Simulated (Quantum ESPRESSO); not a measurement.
# BaFeO3 under changes of volume

One of the cells (12.993 Å³/atom); the others are scaled copies at fixed shape and fractional positions:

```
Ba Fe O
1.0
     4.02000    0.00000    0.00000
     0.00000    4.02000    0.00000
     0.00000    0.00000    4.02000
Ba Fe O
1 1 3
Direct
  0.00000 0.00000 0.00000
  0.50000 0.50000 0.50000
  0.50000 0.00000 0.50000
  0.00000 0.50000 0.50000
  0.50000 0.50000 0.00000
```

* Program: Quantum ESPRESSO 7.5
* Functional: PBEsol
* Potentials or basis: GBRV 1.5 PBEsol
* Cutoff: 762 eV
* Density cutoff: 6095 eV
* k mesh: 7 × 7 × 7
* Occupations: fermi-dirac, width 0.05 eV
* Spin: collinear spin, ferromagnetic start
* Starting moments: [0.0, 3.0, 0.0, 0.0, 0.0] μB

```tsv
volume (Å³/atom)	energy over the lowest point (meV/atom)	pressure (GPa)	moment (μB per cell)
12.213	0.00	-3.5	3.83
12.473	7.69	-6.4	3.85
12.733	19.89	-9.0	3.86
12.993	36.13	-11.3	3.87
13.253	55.98	-13.3	3.88
13.513	78.99	-15.1	3.90
13.773	?	?	?
```

What does the run at 13.773 Å³/atom give?

Energy over the lowest point 104.72 meV/atom; pressure -16.6 GPa; moment 3.92 μB per cell.

Worked out: A Birch-Murnaghan fit of order 3 (a polynomial in V^(-2/3)) to the other rows has its minimum at 11.96 Å³/atom, just outside them, with B0 = V·E''(V) = 162 GPa and B' = 4.4. It gives 104.86 meV/atom at 13.773 Å³/atom, against the run's 104.72, and -dE/dV = -16.7 GPa, against -16.6. A straight line through the other rows of the moment, of slope 0.0495 μB per Å³/atom, extrapolates to 3.91 μB, against the run's 3.92.

Energies are extrapolated to zero smearing.

Caveats: a cell with one magnetic atom can't hold antiferromagnetic order, which such compounds often take.

Cost: 7 timed runs behind this (PBEsol single point; inputs of 5 atoms) took 60 to 76 s of wall time each (median 70 s), on 2 MPI ranks of Arm Neoverse V1. Launch command: `OMP_NUM_THREADS=1 mpirun -n 2 pw.x -nk 2 -in pw.in > pw.out`. The hosts were shared with other jobs, which can slow a run.
